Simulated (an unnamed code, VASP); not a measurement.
**One calculation of TlCl, two programs**

INCAR

```
SYSTEM = TlCl
  PREC = Accurate
  ENCUT = 600
  EDIFF = 1E-7
  ISMEAR = -1
  SIGMA = 0.05
  LREAL = .False.
  LASPH = .True.
  NELM = 60
  ALGO = Normal
  ISIF = 3
  LWAVE = .False.
  LCHARG = .False.
  GGA = RE
  IBRION = 2
  NSW = 40
  EDIFFG = -0.02
```

KPOINTS

```
regular mesh
0
Gamma
  7 7 7
  0 0 0
```

The input POSCAR:

```
TlCl
1.0
    0.0000000000      3.2195507644      3.2195507644
    3.2195507644      0.0000000000      3.2195507644
    3.2195507644      3.2195507644      0.0000000000
Tl Cl
1 1
Direct
    0.0000000000      0.0000000000      0.0000000000
    0.5000000000      0.5000000000      0.5000000000
```

Contents of input.yaml:

```yaml
crystal:
  lattice:
    - [0.0, 3.2195507644, 3.2195507644]
    - [3.2195507644, 0.0, 3.2195507644]
    - [3.2195507644, 3.2195507644, 0.0]
  atoms:
    - { symbol: Tl, position: [0.0, 0.0, 0.0] }
    - { symbol: Cl, position: [0.5, 0.5, 0.5] }
hamiltonian:
  xc: revpbe
  pseudopotentials: { kind: paw }
kpoints:
  mp_grid: { grid: [7, 7, 7] }
scf:
  occupations: { method: fermi_dirac, width: 0.05 }
output:
  forces: true
  stress: true
  eigenvalues: true
relax:
  f_tol: 0.01
  max_steps: 40
  cell: { stress_tol: 0.05 }
```

The cell comes from a database or a generator and needn't be the stable form of this composition.

Alike in both runs: task relaxation of cell and atoms; functional revPBE; k mesh 7 × 7 × 7; occupations fermi-dirac, width 0.05 eV; no spin polarisation.

```csv
,VASP,unnamed code
version,VASP 6.6.1,unnamed code
potentials or method,"VASP PAW PBE potentials, release 64 (Tl_d, Cl)",unnamed-code PAW
plane-wave cutoff (eV),600,420
valence electrons in the cell,20,20
```

The unnamed code gave:

| Property | Result |
| --- | --- |
| gap on the k mesh at the Fermi level, each at its own relaxed structure (eV) | 3.16 |
| relaxed volume (Å³/atom) | 37.60 |
| relaxed cell length with the largest relative difference (Å) | 4.738 |
| energy change over the relaxation (meV/atom) | -26 |

Question: What did VASP give for the same quantities?

Answer: gap on the k mesh at the Fermi level, each at its own relaxed structure (eV): 3.16; relaxed volume (Å³/atom): 37.53; relaxed cell length with the largest relative difference (Å): 4.735; energy change over the relaxation (meV/atom): -25.

Caveats: spin-orbit coupling is left out, which as a rule narrows the gap of such compounds by several tenths of an eV; the PAW data sets were made with another functional, which shifts forces and pressure a little (VASP); an odd mesh through Γ misses points on the zone boundary, where band edges often lie (VASP); odd divisions of the mesh miss points on the zone boundary, where band edges often lie, so the gap on the mesh can be too wide (unnamed code); the plane-wave basis is chosen anew once the cell has moved, so the energies of steps on either side of that aren't comparable (unnamed code); the PAW data sets come from PBE, with cores solved anew for the run's functional, which leaves a small shift of forces and pressure (unnamed code). Expect the measured gap to be larger: semilocal functionals such as revPBE lack the derivative discontinuity.

Run times:

- unnamed code: 4.2 s of wall time on 2 threads of an Arm Neoverse V1, started by `dft run input.yaml --threads 2 --pin off --max-ram 5632MiB --backend cpu --events-out ev --progress --plain --runs-dir out`.

Each run was timed once on a host shared with other jobs, which can slow it. The unnamed code's time covers its whole relaxation, of 5 steps. The unnamed code was a development build. These times show the scale of the cost.
